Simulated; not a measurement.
# What DFT gives for CaBe2Ge2

```xyz
10
Lattice="4.0105 0.0000 0.0000 0.0000 4.0105 0.0000 0.0000 0.0000 9.8965" Properties=species:S:1:pos:R:3 pbc="T T T"
Ge    1.0026    1.0026    3.6419
Ge    3.0078    3.0078    6.2546
Ca    1.0026    1.0026    7.4124
Ca    3.0078    3.0078    2.4840
Be    1.0026    1.0026    1.0688
Be    3.0078    3.0078    8.8276
Ge    3.0078    1.0026    0.0000
Ge    1.0026    3.0078    0.0000
Be    3.0078    1.0026    4.9482
Be    1.0026    3.0078    4.9482
```

The numbers come from plane-wave PAW DFT: PBE, no spin polarisation, 420 eV, 8×8×4 Γ-centred k points, fermi-dirac occupations (width 0.1 eV). Nothing was relaxed.

Is it stable against the elements?

-0.20 eV an atom against the elements' usual phases (free molecules for gases, crystals otherwise, with no correction for O₂ or N₂), so it is bound against them; other compounds may still compete. Relaxing would lower it.

Where is the largest force?

The largest is on Be6 (and as large on other atoms): 2.07 eV/Å, components (0.00, 0.00, -2.07). It makes 118° with the line to a nearest neighbour, Ge7 at 2.27 Å.

Is the cell too large or too small?

The pressure is 2.4 GPa (compression positive), so with the atoms held at these fractions the cell would first expand; the forces are large, so a full relaxation may end otherwise. The principal stresses 0.5, 3.3, 3.3 GPa differ, so its shape would change too.

Metal or insulator?

It is a metal, with about 2 states/eV a cell as the mean within 0.25 eV of the Fermi level.

Origin: a database entry at a rescaled volume. Caveats: forces this large suggest misplaced atoms in the database entry; atoms or cell far from equilibrium.

Time and hardware: the run behind this (10 atoms in its input) needed 22 s on one thread (processor not recorded). The program was a development build.
